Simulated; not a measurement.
Crystal: BiClO.

```xyz
6
Lattice="3.8855 0.0000 0.0000 0.0000 3.8855 0.0000 0.0000 0.0000 7.3489" Properties=species:S:1:pos:R:3 pbc="T T T"
Bi    0.0000    1.9428    4.9308
Bi    1.9428    0.0000    2.4181
Cl    1.9428    0.0000    6.2671
Cl    0.0000    1.9428    1.0818
O     1.9428    1.9428    3.6745
O     0.0000    0.0000    3.6745
```

Program: an electronic-structure code. Alike in all runs: task band structure; potentials or basis built-in PAW; no spin polarisation; cell as given; k mesh 7 × 7 × 4; cutoff (eV) 420; smearing fermi-dirac 0.05 eV.

Q: Order these runs on this cell by their pressure, lowest first.
A. level revPBE
B. level BLYP
C. level LDA

A: C (-3.1 GPa), A (6.3 GPa), B (8.6 GPa).

Caveats: the PAW data sets come from PBE, with cores solved anew for the run's functional, which leaves a small shift of forces and pressure.

Runs at the PBE level aren't shown here.

Run times: 3 timed runs behind this (inputs of 6 atoms) needed 22 to 31 s of wall time each, on 2 threads of Intel Xeon at 2.5 GHz (Skylake/Cascade Lake). The hosts were shared, and the program was a development build.
